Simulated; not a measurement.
The system is Nb3Au.

```xyz
8
Lattice="5.2150 0.0000 0.0000 0.0000 5.2150 0.0000 0.0000 0.0000 5.2150" Properties=species:S:1:pos:R:3 pbc="T T T"
Au    2.6075    2.6075    2.6075
Au    0.0000    0.0000    0.0000
Nb    0.0000    2.6075    1.3037
Nb    0.0000    2.6075    3.9112
Nb    2.6075    1.3037    0.0000
Nb    3.9112    0.0000    2.6075
Nb    2.6075    3.9112    0.0000
Nb    1.3037    0.0000    2.6075
```

```yaml
Program: an electronic-structure code
Task: single point
Functional: PBE
Potentials_or_basis: all-electron LAPW, scalar-relativistic
Cutoff: 267 eV (chosen from the basis error)
Basis_error_allowed: 0.001 eV/atom
k_mesh: 5 × 5 × 5
Occupations: fermi-dirac, width 0.05 eV
Spin: no spin polarisation
```

On this cell: pressure 2.6 GPa; largest force zero by symmetry; band gap on the k mesh none (metal or under the smearing width).

The same run follows on a disturbed copy (atoms moved at random, drawn with an rms of 0.05 Å):

```
CELL_PARAMETERS angstrom
5.21500 0.00000 0.00000
0.00000 5.21500 0.00000
0.00000 0.00000 5.21500
ATOMIC_POSITIONS crystal
Au 0.49465 0.50225 0.49394
Au 0.99785 0.00243 0.99379
Nb 0.00169 0.50504 0.24060
Nb 0.00734 0.49176 0.74278
Nb 0.50343 0.24737 0.01591
Nb 0.74076 0.00427 0.50261
Nb 0.49987 0.75484 0.00398
Nb 0.24776 0.99606 0.49584
```

What changes?

The energy (extrapolated to zero smearing) moves by +8.9 meV/atom; pressure 3.0 GPa; largest force 0.645 eV/Å; band gap on the k mesh none (metal or under the smearing width).

Forces on the atoms (eV/Å):
```
Au   0.353 -0.059  0.537
Au   0.090 -0.152  0.119
Nb  -0.228  0.006  0.187
Nb  -0.281  0.196  0.084
Nb  -0.184  0.293 -0.493
Nb   0.425 -0.111 -0.071
Nb   0.045 -0.336 -0.394
Nb  -0.219  0.162  0.032
```

Stress tensor (GPa, compression positive):
```
 2.94 -0.47 -0.02
-0.47  3.33 -0.03
-0.02 -0.03  2.63
```

Cost: of two timed runs behind this (PBE single point; inputs of 8 atoms), the shorter took 32 s of wall time and the longer 7.7 min, on 4 threads of AMD EPYC 7R43 (Zen 3). Launch command: `dft run input.yaml --threads 4 --pin off --max-ram 12288MiB --backend cpu --events-out ev --progress --plain --runs-dir out`. The hosts were shared, so the times are rough. The program was a development build.
